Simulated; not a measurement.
Exchange couplings of MnSe against the energies of its magnetic orders — the program, plane waves and PAW

Space group F-43m (No. 216), 2 atoms in the cell of the first input below: a = 4.115 Å, b = 4.115 Å, c = 4.115 Å, α = 60.00°, β = 60.00°, γ = 60.00°.

The structure is a measured one, not always of the ambient phase, taken without relaxation (pressure 0.0 GPa with this functional, without spin–orbit coupling). Functional: PBEsol.

The couplings come from the ferromagnetic state by the force theorem with constrained moments:

```yaml
crystal:
  lattice:
    - [0.0, 2.9099991734, 2.9099991734]
    - [2.9099991734, 0.0, 2.9099991734]
    - [2.9099991734, 2.9099991734, 0.0]
  atoms:
    - { symbol: Mn, position: [0.0, 0.0, 0.0], spin: 4.62 }
    - { symbol: Se, position: [0.75, 0.75, 0.75] }
basis:
  ecutwfc: 420
  ecutrho_ratio: 4
kpoints:
  mp_grid: { grid: [10, 10, 10] }
  band_path:
    path:
      - [[0.0, 0.0, 0.0], [-0.5, -0.5, 0.0], [-0.375, -0.375, 0.25]]
      - [[-0.375, 0.0, 0.375], [0.0, 0.0, 0.0], [0.0, 0.0, 0.5], [-0.5, -0.25, 0.25], [-0.5, -0.5, 0.0]]
    npoints: 6
hamiltonian:
  xc: pbesol
scf:
  occupations: { method: gaussian, width: 0.05 }
  lower_state_search: "off"
output:
  forces: true
  stress: true
  eigenvalues: true
  populations: true
  eigenstates:
    nscf_kmesh: { grid: [10, 10, 10] }
    top_band: c36
    exchange_couplings: { magnetic: [{ site: 0 }], antisymmetric: true }
    magnetocrystalline_anisotropy: {}
magnetization:
  spin_polarized: true
checkpoint:
  read: start.run
  write: ck
  compress: false
  write_wavefunctions: false
  write_every: 100000
```

```bash
dft run input.yaml --threads 4 --pin off --max-ram 9216MiB --backend cpu --events-out ev --progress --plain --runs-dir out
```

start.run is the saved state of an earlier run of the same cell.

Time: 3.4 min on 4 threads of Arm Neoverse V1 (shared host), peak memory 2.3 GiB.

Couplings between Mn atoms, for E = −Σ(i≠j) J_ij e_i·e_j with unit vectors (each pair counted twice):

```
distance (Å)  neighbours  J (meV)
       4.115          12  -27.728
       5.820           6    5.750
       7.128          24    1.268
       8.231          12    0.545
       9.202          24   -0.218
      10.081           8   -0.675
      10.888          48   -0.045
      11.640           6   -0.397
      12.346          24   -0.097
      12.346          12   -0.183
```

28 shells out to 20.2 Å enter the sums below; those further out add 0.53 meV to J(0).

The program gives no ordering temperature for this run: by its own couplings the state isn't the lowest.

At rigid moments, leaving out the upper third of the empty bands moves a coupling by under 1 % of the largest.

Question: What energy per Mn above the ferromagnet does the model give for the order with wave vector q = (0.000, 0.000, 0.500) in units of the reciprocal cell vectors?

Answer: E(q) − E(0) = Σ J_ij (1 − cos q·R_ij). The shells that add most, as J × Σ(1 − cos): -27.728 × 12.00 at 4.12 Å, 5.750 × 12.00 at 5.82 Å, 1.268 × 24.00 at 7.13 Å, -0.218 × 24.00 at 9.20 Å, -0.675 × 16.00 at 10.08 Å, 0.261 × 48.00 at 13.01 Å, and -4.23 meV from the 22 other shells kept; in all -241.04 meV.

Each order was then solved self-consistently. The input for the first:

```yaml
crystal:
  lattice:
    - [0.0, 2.9099991734, 2.9099991734]
    - [2.9099991734, 0.0, 2.9099991734]
    - [5.8199983468, 5.8199983468, 0.0]
  atoms:
    - { symbol: Mn, position: [0.0, 0.0, 0.0], spin: 5.0 }
    - { symbol: Se, position: [0.75, 0.75, 0.375] }
    - { symbol: Mn, position: [0.0, 0.0, 0.5], spin: -5.0 }
    - { symbol: Se, position: [0.75, 0.75, 0.875] }
basis:
  ecutwfc: 420
  ecutrho_ratio: 4
kpoints:
  mp_grid: { grid: [10, 10, 5] }
hamiltonian:
  xc: pbesol
scf:
  occupations: { method: gaussian, width: 0.05 }
output:
  forces: true
  stress: true
  eigenvalues: true
  populations: true
  write_density: true
  write_potential: true
  elf: true
  volumetric_format: npy
magnetization:
  spin_polarized: true
```

```bash
dft run input.yaml --threads 4 --pin off --max-ram 9216MiB --backend cpu --events-out ev --progress --plain --runs-dir out
```

Time: 11 s on 4 threads of Arm Neoverse V1 (shared host), peak memory 0.64 GiB.

Total energies count from the ferromagnet on the 10×10×10 mesh, or from a ferromagnetic run in the same doubled cell where its mesh isn't the equal of that (spin moment 4.20 μB).

```json
{"order": "collinear order in a doubled cell", "q": "0.000 0.000 0.500", "model (meV)": "-241.04", "total energies (meV)": "-198.39", "largest spin moment (μB)": "4.06", "gap on the mesh (eV)": "0.70"}
{"order": "collinear order in a doubled cell", "q": "0.000 0.500 0.500", "model (meV)": "-415.01", "total energies (meV)": "-254.22", "largest spin moment (μB)": "4.02", "gap on the mesh (eV)": "1.27"}
```

The model has the sign of the total energies in all 2 rows, and meets their size within a third for 1, within a factor of two for 1 more; the largest miss is 160.79 meV. The lowest state tried has q = (0.000, 0.500, 0.500), 254.22 meV under the ferromagnet. The couplings are derived for small turns about the ferromagnet. By its own couplings the ferromagnet isn't the lowest state: J(q) is largest at q = (0.100, -0.500, -0.400).

Caveats: couplings not converged in the mesh; no spin–orbit coupling; the ferromagnetic state is metallic at this level, and the convergence of the total energies in the k-mesh was not tested; the order found in nature may be another, or none; without a Hubbard U the functional can make an insulator metallic, should this be one.

Both antiferromagnetic orders lie well below the ferromagnet, as expected for high-spin Mn(II) in a tetrahedral selenide. With the d shell half filled, virtual hopping through Se p states lowers the energy when neighbouring moments are antiparallel, whereas Pauli exclusion blocks it between parallel ones. The nearest-neighbour coupling dominates and is frustrated on the fcc Mn lattice. Type-I order, at (0.000, 0.500, 0.500), satisfies more of these bonds than type-II order, which explains its lower energy.

The moments change little between the states, so the model's overshoot probably reflects the altered electronic structure rather than a collapse of the local moment: the antiferromagnets have gaps, while the ferromagnet is metallic. Its couplings therefore shouldn't be carried over quantitatively to the antiferromagnetic phase.

The maximum of J(q) lies on the line joining type-I and type-III order, along which nearest-neighbour exchange alone is degenerate. Type-III order, known from zinc-blende MnSe layers, was not among the total-energy calculations, so the selection between the two remains open.
